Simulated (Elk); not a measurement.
Density of states of ScRu

Space group Pm-3m (No. 221). a = 3.203 Å, b = 3.203 Å, c = 3.203 Å, α = 90.00°, β = 90.00°, γ = 90.00°
| atom | site | symmetry | x | y | z |
| --- | --- | --- | --- | --- | --- |
| Sc | 1b | m-3m | 0.5000 | 0.5000 | 0.5000 |
| Ru | 1a | m-3m | 0.0000 | 0.0000 | 0.0000 |

The runs use the primitive cell with vectors (3.203, 0.000, 0.000), (0.000, 3.203, 0.000), (0.000, 0.000, 3.203) Å, to which the k mesh refers.

The cell comes from COD entry 1523180, which wasn't checked; take it as a given geometry.

Spin polarisation is left out, and whether a magnetic state lies lower isn't shown here.

All numbers below come from DFT, PBE, all-electron APW+lo, Dirac cores, scalar-relativistic bands in Elk 11.2.3 with local patches.

Settings: a Γ-centred 9×9×9 k mesh, Fermi–Dirac smearing of 0.0816 eV, R·Kmax = 8 on the mean sphere radius, lmax = 10, no spin polarisation; no run of a second program bears this one out, and levels, gaps and moments can depend on Elk's basis and start.

States per eV and cell, averaged over 0.6 eV, from -5.5 to 3.5 eV, with energies (bin centres) from the Fermi level; empty bins are left out. The partial columns, the largest 3 alone, are parts inside the muffin-tin spheres by angular momentum, or the part between the spheres (interstitial), summed over atoms of an element.

| E (eV) | total | Ru d | interstitial | Sc d |
| --- | --- | --- | --- | --- |
| -5.3 | 0.10 | 0.00 | 0.06 | 0.00 |
| -4.8 | 0.19 | 0.00 | 0.11 | 0.00 |
| -4.2 | 0.31 | 0.02 | 0.17 | 0.00 |
| -3.6 | 0.89 | 0.22 | 0.39 | 0.05 |
| -3.0 | 2.63 | 1.16 | 0.90 | 0.21 |
| -2.4 | 3.07 | 1.63 | 0.91 | 0.26 |
| -1.9 | 3.29 | 2.05 | 0.77 | 0.29 |
| -1.3 | 3.20 | 2.12 | 0.61 | 0.34 |
| -0.7 | 3.73 | 2.46 | 0.71 | 0.32 |
| -0.1 | 2.26 | 1.23 | 0.54 | 0.25 |
| 0.5 | 0.82 | 0.24 | 0.30 | 0.13 |
| 1.0 | 0.27 | 0.07 | 0.10 | 0.04 |
| 1.6 | 0.93 | 0.40 | 0.18 | 0.29 |
| 2.2 | 2.76 | 1.00 | 0.53 | 0.98 |
| 2.8 | 3.63 | 0.88 | 0.70 | 1.80 |
| 3.3 | 2.85 | 0.48 | 0.51 | 1.69 |

Which of the resolved shells contributes most within 0.3 eV of the Fermi level?

Ru d, with 45 % of all states there; Sc d follows with 13 %.

Where is the centre of the filled Ru d states between -15 eV and the top of the filled states?

-1.58 eV from the Fermi level.

The Elk run behind this (2 atoms in its input) took 33 s (wall time) on one thread (processor not recorded).
